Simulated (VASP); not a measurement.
LaSiIr, 12 atoms in the cell. It takes space group P2_13 (No. 198, cubic). Conventional cell: a = 6.363 Å, b = 6.363 Å, c = 6.363 Å, α = 90.00°, β = 90.00°, γ = 90.00°. Around La (site symmetry 3) lie 4 Ir at 3.15 to 3.20 Å and 7 Si at 3.23 to 3.61 Å. Around Si (site symmetry 3) lie 3 Ir at 2.31 Å. Ir (site symmetry 3) has 3 Si at 2.31 Å as nearest neighbours. 

| Property | Result |
| --- | --- |
| Program | VASP 6.6.1 |
| Task | relaxation of cell and atoms |
| Functional | LDA |
| Potentials or basis | VASP PAW LDA potentials, release 64 (La, Si, Ir) |
| Cutoff | 600 eV |
| k mesh | 6 × 6 × 6 |
| Occupations | methfessel-paxton, width 0.1 eV |
| Spin | no spin polarisation |
| Further INCAR settings | ALGO = Normal; EDIFF = 1e-06; IBRION = 2; EDIFFG = -0.01; NSW = 90; ISIF = 3 |

Potentials or basis: VASP PAW LDA potentials, release 64 (La, Si, Ir).

Launch:

```console
$ cat potpaw_LDA.64/La/POTCAR potpaw_LDA.64/Si/POTCAR potpaw_LDA.64/Ir/POTCAR > POTCAR
$ mpirun -np 4 vasp_std > vasp.out
```

Hardware: 4 MPI ranks on AMD EPYC 9R45 96-Core Processor (Zen 5) (shared host).

Problem. How long does it take, and how much memory?

Solution. It took 14 min on 4 MPI ranks on AMD EPYC 9R45 96-Core Processor (Zen 5) (shared host), peak memory 0.58 GiB a rank. Counts: scf iterations 136, k points 24, ion steps 20.
